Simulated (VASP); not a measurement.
YbB6:

```xyz
7
Lattice="4.1444 0.0000 0.0000 0.0000 4.1444 0.0000 0.0000 0.0000 4.1444" Properties=species:S:1:pos:R:3 pbc="T T T"
Yb    0.0000    0.0000    0.0000
B     2.0722    2.0722    3.2865
B     2.0722    2.0722    0.8579
B     2.0722    3.2865    2.0722
B     3.2865    2.0722    2.0722
B     2.0722    0.8579    2.0722
B     0.8579    2.0722    2.0722
```

| Property | Result |
| --- | --- |
| Program | VASP 6.6.1 |
| Task | relaxation of cell and atoms |
| Functional | LDA |
| Potentials or basis | VASP PAW PBE potentials, release 64 (Yb, B) |
| Cutoff | 600 eV |
| k mesh | 6 × 6 × 6 |
| Occupations | gaussian, width 0.02 eV |
| Spin | collinear spin, ferromagnetic start |
| Starting moments | [1.0, 0.0, 0.0, 0.0, 0.0, 0.0, 0.0] μB |

At the start: pressure -8.5 GPa; volume 10.17 Å³/atom.

Task: Where does the relaxation end?

Result: Over 13 steps the energy falls by 33.0 meV/atom and the volume is 9.60 Å³/atom (-5.6 %); space group Pm-3m (No. 221, to 0.05 Å); moment 0.00 μB per cell.

Step by step:
```csv
step,energy change (eV),largest force (eV/Å),pressure (GPa),volume (Å³)
1,0.0000,1.4804,-8.45,71.18
2,0.1681,3.2620,1.60,65.80
3,-0.2064,0.2588,-4.22,68.74
4,-0.2066,0.3087,-3.96,68.68
5,-0.2176,0.4026,2.87,66.11
6,-0.2305,0.0945,-1.99,67.15
7,-0.2292,0.1861,0.84,66.83
8,-0.2300,0.1462,0.48,66.97
9,-0.2303,0.1203,0.29,67.06
10,-0.2304,0.1064,0.43,67.11
11,-0.2284,0.2177,0.13,67.31
12,-0.2308,0.0260,0.06,67.16
13,-0.2308,0.0045,-0.23,67.18
```

Final structure:
```yaml
crystal:
  lattice:
    - [4.06518, 0.00000, 0.00000]
    - [0.00000, 4.06518, 0.00000]
    - [0.00000, 0.00000, 4.06518]
  atoms:
    - { symbol: Yb, position: [0.00000, 0.00000, 0.00000] }
    - { symbol: B, position: [0.50000, 0.50000, 0.79996] }
    - { symbol: B, position: [0.50000, 0.50000, 0.20004] }
    - { symbol: B, position: [0.50000, 0.79996, 0.50000] }
    - { symbol: B, position: [0.79996, 0.50000, 0.50000] }
    - { symbol: B, position: [0.50000, 0.20004, 0.50000] }
    - { symbol: B, position: [0.20004, 0.50000, 0.50000] }
```

Caveat: the PAW data sets were made with another functional, which shifts forces and pressure a little; without U or exact exchange the f levels are misplaced, which can close gaps and shift moments and volumes.

The LDA cell relaxation behind this (7 atoms in its input) took 9.7 min on 4 MPI ranks of Intel Xeon Platinum 8259CL (Skylake/Cascade Lake). Command: `mpirun -np 4 vasp_std > vasp.out`. The host was shared with other jobs, which can slow a run.
